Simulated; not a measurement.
Runs of the program on SnS. Symmetry: Cmcm, No. 63, orthorhombic system. Conventional cell: a = 4.148 Å, b = 11.480 Å, c = 4.177 Å, α = 90.00°, β = 90.00°, γ = 90.00°. Sn (site symmetry m2m) is surrounded by 5 S at 2.63 to 2.96 Å. Around S (site symmetry m2m) lie 5 Sn at 2.63 to 2.96 Å. Measurements of this composition are mostly on another form, of space group No. 62.

```tsv
task	level	spin	cell	cutoff (eV)	points for each segment of the path	gap on the mesh (eV)	pressure (GPa)	relaxed volume (Å³/atom)	largest force (eV/Å)
single point	PBE	off	as given	300	-	(a)	-1.3	-	0.42
band structure	PBE	SOC, no magnetisation	as given	420	14	0.83	-1.4	-	0.43
relaxation of cell and atoms	BLYP	off	relaxed	420	-	1.48	0.0	(b)	0.01
relaxation of cell and atoms	SVWN5	off	relaxed	420	-	-	0.0	22.36	-
```

Alike in all rows: potentials or basis built-in PAW; k mesh 7 × 7 × 7; smearing fermi-dirac 0.05 eV.

Fill in the values left out.

(a) 0.86; (b) 39.46.

Caveats: odd divisions of the mesh miss points on the zone boundary, where band edges often lie, so the gap on the mesh can be too wide (some runs); spin-orbit coupling is left out, which moves the levels of the heavy elements (some runs); the cell was measured hot, at 905 K (some runs); the plane-wave basis is chosen anew once the cell has moved, so the energies of steps on either side of that aren't comparable (some runs); the PAW data sets come from PBE, with cores solved anew for the run's functional, which leaves a small shift of forces and pressure (some runs); the cutoff lies under the one recommended for these potentials (some runs); the k mesh misses the band edges, so the gap on the mesh is wider than the one along the path (some runs).

A k mesh can miss the band edges, and rows without SOC leave out spin-orbit coupling on Sn.

Wall time of the runs with 4 atoms in the input: PBE single point, 2.6 s; SVWN5 cell relaxation, 30 s; BLYP cell relaxation, 2 min; PBE band structure with spin-orbit coupling, 2.2 min. They ran on 2 threads of Arm Neoverse V1. Launch command: `dft run input.yaml --threads 2 --pin off --max-ram 5120MiB --backend cpu --events-out ev --progress --plain --runs-dir out`. Each time covers all that its run computed. The hosts were shared, and the program was a development build.
